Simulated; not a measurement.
# ZrCu (Pm-3m): reference runs

Reference runs on ZrCu: the cell as given and a disturbed copy.

All numbers are computed with an electronic-structure code; they aren't measurements. Logs are shortened: lines on timing, memory, paths and dates and some standing lists are left out, and cuts for length are marked.

## Step 1: The structure

It takes space group Pm-3m (No. 221, cubic). Conventional cell: a = 3.253 Å, b = 3.253 Å, c = 3.253 Å, α = 90.00°, β = 90.00°, γ = 90.00°. Zr (site symmetry m-3m) has 8 Cu at 2.82 Å as nearest neighbours. Around Cu (site symmetry m-3m) lie 8 Zr at 2.82 Å.

The cell comes from a database or a generator and needn't be the stable form of this composition.

## Step 2: Single point, PBE

The input, input.yaml:

```yaml
crystal:
  lattice:
    - [3.25266425, 0.0, 0.0]
    - [0.0, 3.25266425, 0.0]
    - [0.0, 0.0, 3.25266425]
  atoms:
    - { symbol: Zr, position: [0.5, 0.5, 0.5] }
    - { symbol: Cu, position: [0.0, 0.0, 0.0] }
hamiltonian:
  xc: pbe
  pseudopotentials: { kind: paw }
kpoints:
  mp_grid: { grid: [8, 8, 8] }
scf:
  occupations: { method: fermi_dirac, width: 0.05 }
output:
  forces: true
  stress: true
  eigenvalues: true
```

Potentials or basis: built-in PAW.

On the command line:

```
dft run input.yaml --threads 2 --pin off --max-ram 5120MiB --backend cpu --events-out ev --progress --plain --runs-dir out
```

The log of the run:

```text
Warning: RAYON_NUM_THREADS=2 ignored (pool sized by the plan → 2); use --threads N
Engine: dft, x86_64-unknown-linux-gnu
Pseudopotentials: kind: paw
Pseudopotential: Zr, paw, valence charge 12, recommended cutoff 420 eV (normal), Zr.paw
Pseudopotential: Cu, paw, valence charge 19, recommended cutoff 420 eV (normal), Cu.paw
Functional definition: PBE
  parameter kappa = 0.804
  parameter beta = 0.06672455060314922
  exchange = pbe_x(kappa = kappa, mu = beta*pi^2/3)
  correlation = pbe_c(beta = beta)
Crystal: 2 atoms, lattice volume = 34.413 Å³
Basis set: ecut = 420 eV, 691 PW (Γ), exchange–correlation on 48×48×48 points (8 copies of the dense FFT grid, shifted against one another)
Bands: 20, of which v1, the nominal top of the filled ones, is band 16 counted from 1 (15 counted from 0)
Symmetry: 48 space group operations
Space group: Pm-3m (ITA 221), of the structure as read, at distance tolerance 3.3e-5 Å
k-points: 35 of 512
Non-local potential: Zr, projectors of the file, l = 0: 3, l = 1: 2, l = 2: 2, l = 3: 2
Non-local potential: Cu, projectors of the file, l = 0: 3, l = 1: 2, l = 2: 3, l = 3: 1
PAW form: soft (Blöchl's): semilocal exchange-correlation on the pseudo side does not see the compensation charge
PAW one-centre angular grid: Zr, 590 points (default); XC on 64 Gauss nodes
PAW one-centre angular grid: Cu, 590 points (default); XC on 64 Gauss nodes
Initial density: superposition of atomic densities (neutral atoms: chi_scale 0, normalization atom), corrected by the library's trained network
Initial wavefunctions: pseudopotential atomic-orbital guess
Functional: x = pbe(κ = 0.804, μ = 0.2195149727645171), c = pbe(β = 0.06672455060314922)
SCF iter   1: F=—  HF=-10809.252126 eV  |F-HF|=—  |Δ(HF+E_count)|=         —  Δρ=3.69e-3  dr2=2.91e-3  ethr=1.77e-3  ⟨swp⟩=4.2  Hψ=2680  notcnv=0
preconditioner: auto → none  [metal: Δε(μ)=0.013 eV  Ē_g=12.697 eV  σ=0.050 eV  W_gap=0.07  n_scr=6 (ndim 8)  ℏωp=29.0 eV  f_vac=0.000  D(μ)=3.44/eV (n_scr^D=32)  sad-step TF]
SCF iter   2: F=—  HF=-10809.252110 eV  |F-HF|=—  |Δ(HF+E_count)|=   1.66e-5  Δρ=1.49e-3  dr2=8.69e-4  ethr=9.37e-6  ⟨swp⟩=2.1  Hψ=1322  notcnv=0
SCF iter   3: F=—  HF=-10809.251977 eV  |F-HF|=—  |Δ(HF+E_count)|=   1.33e-4  Δρ=4.39e-4  dr2=4.38e-5  ethr=2.80e-6  ⟨swp⟩=2.2  Hψ=973  notcnv=0
SCF iter   4: F=—  HF=-10809.251998 eV  |F-HF|=—  |Δ(HF+E_count)|=   2.16e-5  Δρ=1.05e-4  dr2=2.11e-6  ethr=1.41e-7  ⟨swp⟩=2.1  Hψ=911  notcnv=0
iter 5 did not close the SCF: its close was put off for the readings that it lacked (scf_convergence_deferred on its scf_iter line)
SCF iter   5: F=-10809.251999 eV  HF=-10809.251999 eV  |F-HF|=1.27e-8  |Δ(HF+E_count)|=   4.91e-7  Δρ=1.22e-5  dr2=2.10e-8  ethr=6.80e-9  ⟨swp⟩=2.0  Hψ=968  notcnv=0
SCF iter   6: F=-10809.251999 eV  HF=-10809.251999 eV  |F-HF|=8.02e-10  |Δ(HF+E_count)|=   1.76e-8  Δρ=2.24e-6  dr2=7.31e-10  ethr=6.77e-11  ⟨swp⟩=2.1  Hψ=2230  notcnv=0
SCF 1 converged in 6 iterations: F = -10809.251999 eV  dr2 = 7.31e-10
SCF converged after 6 iterations
Free energy (F): -10809.251999 eV
Harris-Foulkes:  -10809.251999 eV  (|F-HF|=8.02e-10)
Internal energy: -10809.224807 eV  (E = F + TS)
E sigma→0 (E₀):  -10809.238403 eV
Entropy (-TS):   -0.027192 eV (-13.596 meV/atom)
Fermi energy:    15.291919 eV
--- Per-component energies (eV) ---
  E_band       = -475.579034
  E_kinetic    = 633.208633
  E_local      = -5381.721750  (includes V_loc(G=0)·N_el)
  E_nonlocal   = 464.928302
  E_hartree    = 2320.139265
  E_xc         = -251.840619
  E_vxc        = -307.311379  (∫ρ·V_xc dr)
  E_paw        = -4612.891355  (= ΣΔE_a)
  E_vpaw       = -524.963319  (= ΣTr[D̂ρ^β])
  E_aug_tail   = 0.000256  (compensation charges beyond the density's cutoff)
  E_ewald      = -3981.047538
  E_smearing   = -0.027192  (= −TS)
  E_closure    = -0.000000  (closes the sum)
  Σ components = -10809.251999   (vs F -10809.251999, Δ=0.00e0)
--- Forces (eV/Å), atoms counted from 1 ---
  atom   1  Zr     0.00000000    -0.00000000    -0.00000000
  atom   2  Cu    -0.00000000     0.00000000    -0.00000000
  max |Σ_I F_I| component: 3.35e-30 eV/Å
--- Stress (GPa, compression-positive) ---
        2.121909       0.000000       0.000000
        0.000000       2.121909       0.000000
        0.000000       0.000000       2.121909
  P = ⅓ Tr σ = 2.1219 GPa (21.219 kbar)
--- Band table (eV; the first three rows and the last of 35) ---
  k-point 0: bands = ["-97.6463", "-55.0036", "-55.0036", "-55.0036", "-33.5015", "-11.3230", "-11.3230", "-11.3230", "8.0596", "11.1682", "11.1682", "12.2801", "12.2801", "12.2801", "15.2145", "15.2145", "19.2921", "19.2921", "19.2921", "22.1876"]
  k-point 1: bands = ["-97.6463", "-55.0039", "-55.0035", "-55.0035", "-33.4954", "-11.3965", "-11.3171", "-11.3171", "8.3479", "11.2532", "11.2818", "12.2706", "12.2706", "12.2995", "15.1526", "15.2656", "18.5381", "18.5381", "19.2738", "21.3185"]
  k-point 2: bands = ["-97.6463", "-55.0048", "-55.0035", "-55.0035", "-33.4808", "-11.5700", "-11.3027", "-11.3027", "9.1528", "11.4768", "11.5363", "12.2511", "12.2511", "12.3471", "14.9834", "15.0925", "17.4215", "17.4215", "19.2286", "20.2562"]
  k-point 34: bands = ["-97.6461", "-55.0056", "-55.0056", "-55.0056", "-33.3822", "-11.6752", "-11.6752", "-11.6752", "11.9652", "11.9652", "11.9652", "12.7181", "12.7181", "12.8821", "12.8821", "12.8821", "17.8917", "20.6606", "20.6606", "22.4194"]
```

Run time: 0.62 s. Hardware: 2 threads of AMD EPYC 9R14 (Zen 4), shared host; peak memory 0.35 GiB.

Results:

```yaml
Free_energy: -10809.2520 eV
Pressure: 2.1 GPa
Band_gap_on_the_k_mesh: none (metal or under the smearing width)
```

## Step 3: Single point, PBE (atoms moved at random, drawn with an rms of 0.05 Å)

input.yaml, as its differences from that of step 2:

```diff
@@ -6,4 +6,4 @@
   atoms:
-    - { symbol: Zr, position: [0.5, 0.5, 0.5] }
-    - { symbol: Cu, position: [0.0, 0.0, 0.0] }
+    - { symbol: Zr, position: [0.497105, 0.488928, 0.493178] }
+    - { symbol: Cu, position: [-0.017471, 0.000555, 0.004119] }
 hamiltonian:
@@ -19 +19,5 @@
   eigenvalues: true
+  write_density: true
+  write_potential: true
+  elf: true
+  volumetric_format: npy
```

Potentials or basis: built-in PAW.

On the command line:

```
dft run input.yaml --threads 2 --pin off --max-ram 5120MiB --backend cpu --events-out ev --progress --plain --runs-dir out
```

It took 6.2 s on 2 threads of AMD EPYC 9R14 (Zen 4), shared host; peak memory 0.54 GiB.

The run converged. Its results:

| Property | Result |
| --- | --- |
| Free energy | -10809.2435 eV |
| Pressure | 2.3 GPa |
| Largest force | 0.242 eV/Å |
| Band gap on the k mesh | none (metal or under the smearing width) |

Forces on the atoms (eV/Å):
```
Zr  -0.163  0.130  0.123
Cu   0.163 -0.130 -0.123
```

Stress tensor (GPa, compression positive):
```
 2.27 -0.09 -0.09
-0.09  2.28  0.07
-0.09  0.07  2.28
```

Levels at points of the mesh, in eV from the Fermi level:
| k point | band 14 | band 15 | band 16 | band 17 | band 18 | band 19 |
| --- | --- | --- | --- | --- | --- | --- |
| (0.00, 0.00, 0.00) | -3.01 | -0.09 | -0.08 | 4.00 | 4.00 | 4.00 |
| (0.00, 0.00, -0.50) | -2.88 | -1.95 | -0.60 | 1.07 | 1.08 | 3.88 |
| (0.00, -0.50, 0.00) | -2.88 | -1.95 | -0.60 | 1.07 | 1.08 | 3.88 |
| (0.00, -0.50, -0.50) | -2.07 | 0.44 | 0.62 | 0.69 | 2.81 | 2.81 |
| (-0.50, 0.00, 0.00) | -2.89 | -1.95 | -0.60 | 1.07 | 1.07 | 3.88 |
| (-0.50, 0.00, -0.50) | -2.07 | 0.43 | 0.62 | 0.71 | 2.81 | 2.81 |
| (-0.50, -0.50, 0.00) | -2.07 | 0.42 | 0.62 | 0.71 | 2.81 | 2.81 |
| (-0.50, -0.50, -0.50) | -2.41 | -2.41 | -2.41 | 2.60 | 5.37 | 5.37 |
